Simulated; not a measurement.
## AlH3 with Mn replacing Al: Gradients and hyperfine constants around a point defect

Defect: Mn replacing Al, cell charge +1, 48 atoms; a supercell of AlH3 (space group Pnnm) built from an entry of the Crystallography Open Database (COD), with the ions relaxed around the defect (PBE).

Space group C2/m (No. 12); a = 10.7612, b = 11.5502, c = 9.1134 Å, β = 126.19°.

```
site  Wyckoff  site symmetry       x       y       z
  Mn       2a            2/m  0.5000  0.5000  0.0000
 Al2       2b            2/m  0.5000  0.0000  0.0000
 Al3       4h              2  0.0000  0.7525  0.5000
 Al5       8j              1  0.5614  0.2462  0.9133
 Al9       4i              m  0.1474  0.5000  0.5830
Al10       4i              m  0.1483  0.0000  0.5854
 H13       4i              m  0.2638  0.5000  0.5197
 H15       4e             -1  0.7500  0.2500  0.0000
 H17       8j              1  0.5622  0.0985  0.9153
 H18       8j              1  0.0591  0.0941  0.9154
 H21       8j              1  0.1447  0.6492  0.5897
 H22       8j              1  0.1463  0.1496  0.5878
 H33       8j              1  0.8792  0.2515  0.8605
 H37       4i              m  0.0196  0.5000  0.6403
 H38       4i              m  0.0207  0.0000  0.6408
 H41       8j              1  0.5055  0.2557  0.6974
 H45       4i              m  0.3169  0.5000  0.8186
 H46       4i              m  0.3163  0.0000  0.7967
```

One atom of each set is listed; the run and its k-mesh use a cell of 48 atoms with edges of 9.35, 7.89, 9.11 Å.

Level of theory: DFT, PBE, plane waves and PAW, scalar-relativistic, collinear spin, 420 eV cutoff, Γ-centred 3×3×3 k-points, Fermi–Dirac smearing 0.01 eV, cell charge +1. Start moments as typed (μB): 3 on each Mn, none on the rest.

Conventions: |V_zz| ≥ |V_yy| ≥ |V_xx|, η = (V_xx − V_yy)/V_zz, C_Q = eQV_zz/h.

Moments used: Q(55Mn) = 330.0 mb; Q(2H) = 2.858 mb; Q(27Al) = 146.6 mb.

A_iso = (2μ₀/3) g_e μB g_N μN ρ_s(0)/(2S h), the Fermi-contact part, from the all-electron spin density at the nucleus; none is given for heavy atoms that carry spin.

The last gradient column comes from a run on the pure host: its own cell of 24 atoms at the same lattice, PBE, 5×4×5 k-points, ions relaxed with PBE. Small differences can come from the two k-meshes.

Problem. List the sites by distance from the defect with their parameters.

Solution. The cell carries 3 unpaired electrons (S = 3/2).

```
site  atoms alike  distance (Å)  V_zz (10²¹ V/m²)     η  C_Q (MHz)  V_zz (η) in the pure host  m (μB)   A_iso (MHz)
  Mn            1          0.00             -1.63  0.82      -13.0             Al 0.95 (0.06)    2.39  -81.9 (55Mn)
 H18            4          1.66              1.09  0.23      0.076                1.17 (0.23)   -0.03    -36.4 (1H)
 H45            2          1.66              1.37  0.03      0.095                1.48 (0.02)   -0.03    -34.8 (1H)
 H33            4          3.13             -0.61  0.81     -0.042               -0.61 (0.80)    0.01      5.8 (1H)
 Al5            4          3.20              1.72  0.34       6.11               -0.75 (0.70)    0.00   -0.2 (27Al)
 H38            2          3.41             -0.60  0.81     -0.042               -0.61 (0.80)    0.00     -0.5 (1H)
 Al9            2          3.44              1.56  0.94       5.54               -0.75 (0.70)    0.00    2.7 (27Al)
 H13            2          3.53              1.70  0.01      0.118                1.70 (0.00)    0.00     -0.9 (1H)
 H21            4          3.83              1.15  0.22      0.079                1.17 (0.23)    0.00     -2.3 (1H)
 H22            4          4.92              1.18  0.25      0.081                1.17 (0.23)    0.00      0.1 (1H)
 Al2            1          5.38              0.68  0.34       2.42                0.95 (0.06)    0.00    0.0 (27Al)
```

The nearest sites are listed, then the nearest (where missing) and the farthest of each element: 11 of 18 sites, with |V_zz| up to 1.67 on the others.

Against the pure host, among the host's own atoms, the gradient tensor moves most on Al9 at 3.44 Å, by 1.55 along its most changed direction (V_zz from -0.75 to 1.56, now along another axis); on Al2, the farthest listed (5.38 Å), it moves by 0.28. On Al5 and Al9 the largest value lies along another axis than in the host, so the two V_zz can't be compared directly.

The impurity has 6 H at 1.66 Å.

The defect repeats with the cell of 48 atoms, so it feels its images. H22 and Al2 lie about as near to a second image as to the first, so V_zz and η there (zeros too) aren't those beside a lone defect. The relaxation keeps the site symmetry 2/m of the start, so the impurity can't leave its site; a start off the site could end lower. A uniform background compensates the cell's charge. Where η is near 1 the sign of V_zz means little. Semilocal functionals spread defect spins too far and underestimate core polarisation. Measured constants also hold orbital terms, which on transition-metal ions can be as large as the contact part and opposite in sign. On Mn A_iso is a small difference of large parts, and can be wrong severalfold and even in sign.

Of two timed runs behind this (inputs of 24 to 48 atoms), the shorter took 29 s of wall time and the longer 5.7 min, on 1 to 4 threads of Arm Neoverse N1 or Arm Neoverse V2. Launch command of the longer: `dft run input.yaml --threads 1 --pin off --max-ram 3072MiB --backend cpu --events-out ev --progress --plain --runs-dir out`. The machines were shared, so the times are rough. The program was a development build.
